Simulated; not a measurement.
## YNiC2: computed properties

Method: DFT r2SCAN, scalar-relativistic, plane waves, PAW.

Cutoff 500 eV; k points 12×12×12 on the computed 4-atom cell (Γ-centred); Gaussian smearing, width 0.10 eV; no spin polarisation.

The structure is relaxed at this level of theory with its symmetry kept. Whether it is the stable form of this composition wasn't checked.

```cif
data_structure
_symmetry_space_group_name_H-M 'Amm2'
_symmetry_Int_Tables_number 38
_cell_length_a 3.6121
_cell_length_b 4.4844
_cell_length_c 5.9795
_cell_angle_alpha 90.000
_cell_angle_beta 90.000
_cell_angle_gamma 90.000
_cell_volume 96.86
loop_
_atom_site_label
_atom_site_type_symbol
_atom_site_symmetry_multiplicity
_atom_site_Wyckoff_symbol
_atom_site_fract_x
_atom_site_fract_y
_atom_site_fract_z
_atom_site_occupancy
Y1 Y 2 a 0.00000 0.50000 0.50330 1
Ni1 Ni 2 b 0.50000 0.50000 0.11315 1
C1 C 4 e 0.50000 0.65236 0.80328 1
```

* Space group: Amm2 (No. 38)
* Volume per atom: 12.11 Å³
* Generalised Kohn–Sham band gap: none (metal)
* Density of states at the Fermi level: 1.06 states/eV per cell
* Löwdin character within 0.5 eV of the Fermi level: Y 4d 41 %, Ni 3d 27 %, C 2p 25 %

A ferromagnetic start lost its moments in a first run, so spin was left out; other magnetic orders weren't tried.

Cost: 1 run of about 13 core-minutes, on AMD EPYC (Zen 3) (shared hosts).